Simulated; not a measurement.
GaBO$_{3}$: reading a single point

```
Ga B O
1.0
     2.30532    3.99293    0.00000
    -2.30532    3.99293    0.00000
     0.00000   -2.66195    4.77178
Ga B O
2 2 6
Direct
  0.00000 0.00000 0.00000
  0.50000 0.50000 0.50000
  0.25000 0.25000 0.75000
  0.75000 0.75000 0.25000
  0.55201 0.25000 0.75000
  0.94799 0.55201 0.75000
  0.25000 0.94799 0.75000
  0.44799 0.75000 0.25000
  0.05201 0.44799 0.25000
  0.75000 0.05201 0.25000
```

Method: PBE, no spin polarisation; PAW, plane waves to 420 eV, 7×7×7 Γ-centred mesh, fermi-dirac occupations (width 0.1 eV), atoms fixed.

Problem. Which orbitals make up the band edges?

Solution. Within 0.7 eV of the edges, the states project mainly on O p (96 %) below the gap and on Ga s (48 %) and O s (27 %) above it.

Problem. Which atom feels the largest force, and which way?

Solution. The largest is on O5 (and as large on other atoms): 0.47 eV/Å, components (-0.24, -0.41, 0.00). It makes 0° with the line to a nearest neighbour, B3 at 1.39 Å, pointing towards it.

Problem. Is there a gap, and of what kind?

Solution. The gap is 3.99 eV, direct at the points sampled.

Problem. Is it stable against the elements?

Solution. -2.09 eV an atom against the elements' usual phases (free molecules for gases, crystals otherwise, with no correction for O₂ or N₂), so it is bound against them; other compounds may still compete. Relaxing would lower it.

Problem. How is the charge shared?

Solution. Bader charges in e: Ga +1.98, B +2.35, O -1.44. In the mean B gives up most and O takes most.

Problem. Is the cell too large or too small?

Solution. The pressure is 1.4 GPa (compression positive), so with the atoms held at these fractions the cell would first expand. The principal stresses 0.4, 0.4, 3.2 GPa differ, so its shape would change too.

Origin: a database entry at a rescaled volume.

The run behind this (10 atoms in its input) took 88 s on one thread (processor not recorded). The program was a development build.
